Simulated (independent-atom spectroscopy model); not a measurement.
## Li₂PbO₃: neutron scattering length density

Material: Li₂PbO₃, density 7.013 g/cm³ (from a DFT-relaxed cell). Calculated from tabulated bound coherent scattering lengths (real part) and cross sections, with absorption scaled as 1/v; nuclear scattering only.

Wavelength 1.798 Å.

| Quantity | Value |
| --- | --- |
| Scattering length density | 3.61 × 10⁻⁶ Å⁻² |
| Critical q | 0.0135 Å⁻¹ |
| Absorption coefficient | 2.22 cm⁻¹ |
| Incoherent coefficient | 0.0289 cm⁻¹ |
| N × coherent cross section (no crystal structure) | 0.388 cm⁻¹ |
| 1/e length, absorption and incoherent | 4.46 mm |
| X-ray scattering length density at Cu Kα (rₑNΣf₁, Henke) | 48.0 × 10⁻⁶ Å⁻² |
